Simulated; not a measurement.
The system is ThSi2.

```xyz
3
Lattice="3.9850 0.0000 0.0000 -1.9925 3.4511 0.0000 0.0000 0.0000 4.2200" Properties=species:S:1:pos:R:3 pbc="T T T"
Th    0.0000    0.0000    0.0000
Si    1.9925    1.1504    2.1100
Si    0.0000    2.3007    2.1100
```

- Program: an electronic-structure code
- Task: single point
- Functional: PBE
- Potentials or basis: built-in PAW
- Cutoff: 420 eV (not typed: the program's choice for these potentials)
- k mesh: 8 × 8 × 6
- Occupations: fermi-dirac, width 0.05 eV
- Spin: no spin polarisation

On this cell: pressure 6.9 GPa; largest force under 0.003 eV/Å; band gap on the k mesh none (metal or under the smearing width).

The same run follows on a disturbed copy (atoms moved at random, drawn with an rms of 0.05 Å):

```
CELL_PARAMETERS angstrom
3.98500 0.00000 0.00000
-1.99250 3.45111 0.00000
0.00000 0.00000 4.22000
ATOMIC_POSITIONS crystal
Th 0.99729 0.98693 0.98934
Si 0.67387 0.32991 0.49725
Si 0.34101 0.67108 0.49494
```

Q: What does the disturbed cell give?

A: The energy (extrapolated to zero smearing) moves by +5.6 meV/atom; pressure 7.0 GPa; largest force 0.481 eV/Å; band gap on the k mesh none (metal or under the smearing width).

Forces on the atoms (eV/Å):
```
Th   0.075  0.258  0.346
Si  -0.180  0.184 -0.188
Si   0.105 -0.442 -0.158
```

Stress tensor (GPa, compression positive):
```
8.60 0.30 0.03
0.30 9.87 0.09
0.03 0.09 2.67
```

Caveats: spin-orbit coupling is left out, which moves the levels of the heavy elements.

Of two timed runs behind this (PBE single point; inputs of 3 atoms), the shorter took 1.2 s of wall time and the longer 12 s, on 2 threads of Intel Xeon Platinum 8488C (Sapphire Rapids). Launch command: `dft run input.yaml --threads 2 --pin off --max-ram 5120MiB --backend cpu --events-out ev --progress --plain --runs-dir out`. The hosts were shared with other jobs. The program was a development build.
